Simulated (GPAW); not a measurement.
AlRh:

```
Rh Al
1.0
     2.97732    0.00000    0.00000
     0.00000    2.97732    0.00000
     0.00000    0.00000    2.97732
Rh Al
1 1
Direct
  0.50000 0.50000 0.50000
  0.00000 0.00000 0.00000
```

The cell comes from a database or a generator and needn't be the stable form of this composition.

Base run:

```yaml
Program: GPAW 26.7.0
Functional: LDA
Potentials_or_basis: the program's PAW data sets (release 1.2.1) made for this functional
Cutoff: 600 eV
Basis: pw
k_mesh: 9 × 9 × 9
Occupations: fermi-dirac, width 0.05 eV
Spin: no spin polarisation
```

Its results: pressure -4.5 GPa.

Question: After a change of settings the same cell gave: pressure 9.5 GPa. Which change was it?
A. functional from LDA to r2SCAN; potentials or basis from the program's PAW data sets (release 1.2.1) made for this functional to GPAW PAW data sets (gpaw-data 1.2.1)
B. functional from LDA to BLYP; potentials or basis from the program's PAW data sets (release 1.2.1) made for this functional to PAW data sets generated in the run's folder for this functional
C. functional from LDA to PBE; potentials or basis from the program's PAW data sets (release 1.2.1) made for this functional to GPAW PAW data sets (gpaw-data 1.2.1)
D. functional from LDA to revPBE

Answer: D.

revPBE binds less tightly than LDA, so the same cell stands under more pressure.

Time and hardware: 7 timed runs behind this (inputs of 2 atoms) took 35 to 94 s of wall time each (median 38 s), on one thread of Arm Neoverse V1. Of these: LDA band structure, 35 s; revPBE band structure, 38 s; PBE band structure, 38 s; BLYP band structure, 51 s; r2SCAN band structure, 94 s. The times give a sense of scale, and aren't a controlled comparison. The hosts were shared with other jobs, which can slow a run.
